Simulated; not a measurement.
# InP: the cost of one run

Computed with an electronic-structure code (DFT r²SCAN, all-electron LAPW, scalar-relativistic unless said, unless a step's input says otherwise).

The COD entry's cell or inner coordinates are ideal or old and differ from later refinements, so a difference from it is no clean test against experiment.

## (1) The structure to begin with

The structure is cubic, space group F-43m (No. 216). The conventional cell has a = 5.907 Å, b = 5.907 Å, c = 5.907 Å, α = 90.00°, β = 90.00°, γ = 90.00°. In (site symmetry -43m) is surrounded by 4 P at 2.56 Å. P (site symmetry -43m) is surrounded by 4 In at 2.56 Å.

As a file:

```
CELL_PARAMETERS angstrom
0.00000 2.95367 2.95367
2.95367 0.00000 2.95367
2.95367 2.95367 0.00000
ATOMIC_POSITIONS crystal
In 0.00000 0.00000 0.00000
P 0.75000 0.75000 0.75000
```

Cartesian axes are those of the input's lattice vectors. The structure goes back to a database entry.

## (2) Reference run, LAPW

File input.yaml:

```yaml
crystal:
  lattice:
    - [0.0, 2.95367427552, 2.95367427552]
    - [2.95367427552, 0.0, 2.95367427552]
    - [2.95367427552, 2.95367427552, 0.0]
  atoms:
    - { symbol: In, position: [0.0, 0.0, 0.0] }
    - { symbol: P, position: [0.75, 0.75, 0.75] }
kpoints:
  mp_grid: { grid: [8, 8, 8] }
scf:
  occupations: { method: fixed }
hamiltonian:
  xc: r2scan
  pseudopotentials: { kind: all_electron, lapw: { basis_error: 0.001 } }
phonons:
  qmesh: [2, 2, 2]
  qpath:
    path:
      - [0.0, 0.0, 0.0]
      - [-0.5, -0.5, 0.0]
      - [-0.375, -0.375, 0.25]
      - [-0.375, 0.0, 0.375]
      - [0.0, 0.0, 0.0]
      - [0.0, 0.0, 0.5]
      - [-0.5, -0.25, 0.25]
      - [-0.5, -0.5, 0.0]
    npoints: 6
  temperatures: { t_min: 0, t_max: 1000, t_step: 100 }
```

Command:

```console
dft run input.yaml --threads 1 --pin off --max-ram 3072MiB --backend cpu --events-out ev --progress --plain --runs-dir out
```

What time and memory should one allow on 1 thread of Intel Xeon Platinum 8488C (Sapphire Rapids), shared host?

About 11 min, with a peak of 1.1 GiB.
